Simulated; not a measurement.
# YbNi2B2C (I4/mmm): equation of state

The task here is to estimate one member of a computed series from the others.

Method: DFT PBE, scalar-relativistic, plane waves, PAW.

2 further runs of the same task are left out: 2 that didn't finish. Runs told in other sessions of the task aren't counted.

## Starting point

It takes space group I4/mmm (No. 139, tetragonal). The conventional cell has a = 3.527 Å, b = 3.527 Å, c = 10.377 Å, α = 90.00°, β = 90.00°, γ = 90.00°. B (site symmetry 4mm) has 1 C at 1.48 Å and 4 Ni at 2.08 Å in its first shell of neighbours. C (site symmetry 4/mmm) has 2 B at 1.48 Å in its first shell of neighbours. Ni (site symmetry -4m2) has 4 B at 2.08 Å in its first shell of neighbours. Yb (site symmetry 4/mmm) has 4 C at 2.49 Å in its first shell of neighbours.

As a file:

```xyz
6
Lattice="-1.7636 1.7636 5.1885 1.7636 -1.7636 5.1885 1.7636 1.7636 -5.1885" Properties=species:S:1:pos:R:3 pbc="T T T"
B     0.0000    0.0000    3.7042
B     0.0000    0.0000    6.6727
C     0.0000    0.0000    5.1885
Ni    0.0000    1.7636    2.5942
Ni    1.7636    0.0000    2.5942
Yb    0.0000    0.0000    0.0000
```

This cell comes from an earlier session at PBE: 10.758 Å³/atom at 0.00 GPa, on a 12×12×12 mesh.

Volume factors to run: 0.980, 1.020, 0.960, 1.040, 1.070, 1.100, 0.945.

The first run:

The input, input.yaml:

```yaml
crystal:
  lattice:
    - [-1.7517457253, 1.7517457253, 5.1536432043]
    - [1.7517457253, -1.7517457253, 5.1536432043]
    - [1.7517457253, 1.7517457253, -5.1536432043]
  atoms:
    - { symbol: B, position: [0.3569637136, 0.3569637136, 0.0] }
    - { symbol: B, position: [0.6430362864, 0.6430362864, 0.0] }
    - { symbol: C, position: [0.5, 0.5, 0.0] }
    - { symbol: Ni, position: [0.75, 0.25, 0.5], spin: 0.05 }
    - { symbol: Ni, position: [0.25, 0.75, 0.5], spin: 0.05 }
    - { symbol: Yb, position: [0.0, 0.0, 0.0] }
basis:
  ecutwfc: 420
  ecutrho_ratio: 4
kpoints:
  mp_grid: { grid: [12, 12, 12] }
hamiltonian:
  xc: pbe
scf:
  occupations: { method: gaussian, width: 0.05 }
output:
  forces: true
  stress: true
  eigenvalues: true
  populations: true
magnetization:
  spin_polarized: true
relax:
  f_tol: 0.01
  max_steps: 40
  cell: { stress_tol: 0.1, fix: [volume] }
```

Command:

```console
$ dft run input.yaml --threads 4 --pin off --max-ram 7168MiB --backend cpu --events-out ev --progress --plain --runs-dir out
```

Among the steps run: Scaling the volume by 0.980; At 1.020 of the relaxed volume; Scaling the volume by 0.960; At 1.040 of the relaxed volume; Volume × 1.070; Scaling the volume by 1.100; Volume × 0.945.

One table of the session follows, with a row left open; its other results are not shown here.

It belongs to the step «Energy and pressure against volume». 

| volume (Å³/atom) | energy (meV/atom) | pressure (GPa) |
| --- | --- | --- |
| 10.166 | 19.26 | 10.97 |
| 10.328 | 9.90 | 7.65 |
| 10.543 | 2.39 | 3.62 |
| 10.758 | 0.00 | 0.00 |
| 10.973 | ? | ? |
| 11.189 | 8.54 | -6.14 |
| 11.511 | 24.82 | -9.92 |
| 11.834 | 48.10 | -13.10 |

Estimate the missing values for volume (Å³/atom) = 10.973.

Worked estimate for «energy (meV/atom)». A straight line through the neighbours (10.758, 0.00) and (11.189, 8.54) gives 0.00 + (8.54 − 0.00) × (10.973 − 10.758) / (11.189 − 10.758) = 4.26; a parabola fitted to 4 rows on both sides gives 2.27.

The run gave: energy (meV/atom): 2.21; pressure (GPa): -3.24. In «energy (meV/atom)» the line misses by +2.05 and the parabola by +0.06.

To keep in mind: Warnings in the runs' records: seeded moment not kept, stability check not made.

Time and hardware: 8 of the runs behind this (inputs of 6 atoms) took 86 s to 2.1 min of wall time each (median 95 s), on 4 threads of Arm Neoverse V1. The hosts were shared, and the program was a development build.
